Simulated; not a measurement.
The system is ZnPt.

```
Pt Zn
1.0
     2.86400    0.00000    0.00000
     0.00000    2.86400    0.00000
     0.00000    0.00000    3.51000
Pt Zn
1 1
Direct
  0.00000 0.00000 0.00000
  0.50000 0.50000 0.50000
```

Base run:

| Property | Result |
| --- | --- |
| Program | unnamed code |
| Functional | RPBE |
| Potentials or basis | built-in PAW |
| Cutoff | 420 eV (not typed: the program's choice for these potentials) |
| k mesh | 9 × 9 × 8 |
| Occupations | fermi-dirac, width 0.05 eV |
| Spin | no spin polarisation |

Its results: band gap on the k mesh none (metal or under the smearing width); pressure 6.8 GPa.

Question: After a change of settings the same cell gave: band gap on the k mesh none (metal or under the smearing width); pressure -10.9 GPa. Which change was it?
A. functional from RPBE to LDA
B. functional from RPBE to PBE
C. functional from RPBE to revPBE
D. functional from RPBE to r2SCAN; cutoff from 420 eV (not typed: the program's choice for these potentials) to 500 eV (not typed: the program's choice for these potentials)

Answer: A.

LDA binds more tightly than RPBE, so the same cell stands under less pressure.

Caveats: spin-orbit coupling is left out, which moves the levels of the heavy elements; the PAW data sets come from PBE, with cores solved anew for the run's functional, which leaves a small shift of forces and pressure.

Cost: 7 timed runs behind this (inputs of 2 atoms) took 1.9 to 6.3 s of wall time each (median 2 s), on 2 threads of Arm Neoverse V1 or Arm Neoverse V2. Among them: LDA band structure, 1.9 s; revPBE band structure, 1.9 s; RPBE band structure, 2 s; PBE band structure, 2 s; r2SCAN band structure, 6.3 s. The times give a sense of scale, and aren't a controlled comparison. The hosts were shared, so the times are rough. The program was a development build.
